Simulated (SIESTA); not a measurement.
The system is Ta.

```
Ta
1.0
    -1.65128    1.65128    1.65128
     1.65128   -1.65128    1.65128
     1.65128    1.65128   -1.65128
Ta
1
Cartesian
  0.0000 0.0000 0.0000
```

Base run:

- Program: SIESTA 5.4.2
- Functional: PBE
- Potentials or basis: PseudoDojo 0.4 standard (PBE files)
- Basis: SZ (energy shift 0.01 Ry)
- Grid cutoff: 800 Ry
- Energy shift: 0.01 Ry
- k mesh: 11 × 11 × 11
- Occupations: fermi-dirac, width 0.05 eV
- Spin: no spin polarisation

Its results: band gap on the k mesh none (metal or under the smearing width); pressure -28.2 GPa.

The run is repeated on the same cell with these changes: basis from SZ (energy shift 0.01 Ry) to DZ (energy shift 0.003 Ry; two zetas on semicore shells); energy shift from 0.01 Ry to 0.003 Ry. What comes out?

Band gap on the k mesh none (metal or under the smearing width); pressure 1.7 GPa.

Caveats: the basis has no polarisation orbitals; short orbitals over semicore shells can move pressures by several GPa; spin-orbit coupling is left out, which moves the levels of the heavy elements; the basis of atomic orbitals isn't converged, which shifts pressures, moduli and gaps; the pressure on the cell as given is tens of GPa (some runs).

Timing: of two timed runs behind this (PBE band structure), the shorter took 4.5 s of wall time and the longer 14 s, on one thread of Intel Xeon 6975P-C (Granite Rapids). Launch command: `siesta < Ta.fdf > Ta.out 2>&1`. The hosts were shared with other jobs.
